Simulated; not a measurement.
Computed with an electronic-structure code, DFT, PBE, PAW with the program's default frozen-core files, scalar-relativistic.

Each compound is held at the geometry listed; prototypes and MP cells needn't be known phases (conventional cell, sites, settings):

KAuS: Cmcm, a = 6.30 Å, b = 7.85 Å, c = 6.52 Å, α = 90.00°, β = 90.00°, γ = 90.00°; K 4c (0.500 0.873 0.250), S 4c (0.500 0.292 0.250), Au 4a (0.000 0.000 0.000); COD 1510204, reported; 5×5×4 k mesh, smearing 0.03 eV, no spin
TiS2: C2/m, a = 5.88 Å, b = 3.41 Å, c = 11.76 Å, α = 90.00°, β = 95.29°, γ = 90.00°; Ti 2a (0.000 0.000 0.000), S 4i (0.689 0.000 0.122); COD 2106942, reported; 14×14×4 k mesh, smearing 0.05 eV, no spin
Bi2Te2S: R-3m, a = 4.32 Å, b = 4.32 Å, c = 30.01 Å, α = 90.00°, β = 90.00°, γ = 120.00°; Bi 6c (0.333 0.667 0.275), Te 6c (0.000 0.000 0.212), S 3a (0.000 0.000 0.000); COD 1011150, reported, may be off; 7×7×7 k mesh, smearing 0.03 eV, no spin
K2S: Cmcm, a = 5.09 Å, b = 8.77 Å, c = 6.53 Å, α = 90.00°, β = 90.00°, γ = 90.00°; K 4c (0.500 0.157 0.250), K 4a (0.000 0.000 0.000), S 4c (0.500 0.841 0.250); COD 1535958, reported; 5×5×4 k mesh, smearing 0.03 eV, no spin

Semilocal functionals give too small gaps and can close them; gaps under 0.4 eV may also close off the mesh.

Spin–orbit coupling is left out, though it moves levels of the heavy atoms by tenths of an eV or more.

Question: Order by the Bader charge on S, lowest value first.
A. KAuS (Cmcm)
B. K2S (Cmcm)
C. TiS2 (C2/m)
D. Bi2Te2S (R-3m)

Answer: B (-1.46 e), D (-0.94 e), C (-0.88 e), A (-0.72 e).

Run times: 4 timed runs behind this (inputs of 3 to 6 atoms) took 19 to 37 s of wall time each, on 1 to 2 threads (processor not recorded). Launch command of the longest: `dft run input.yaml --threads 1 --pin off --max-ram 3072MiB --backend cpu --events-out ev --progress --plain --runs-dir out`. The program was a development build.
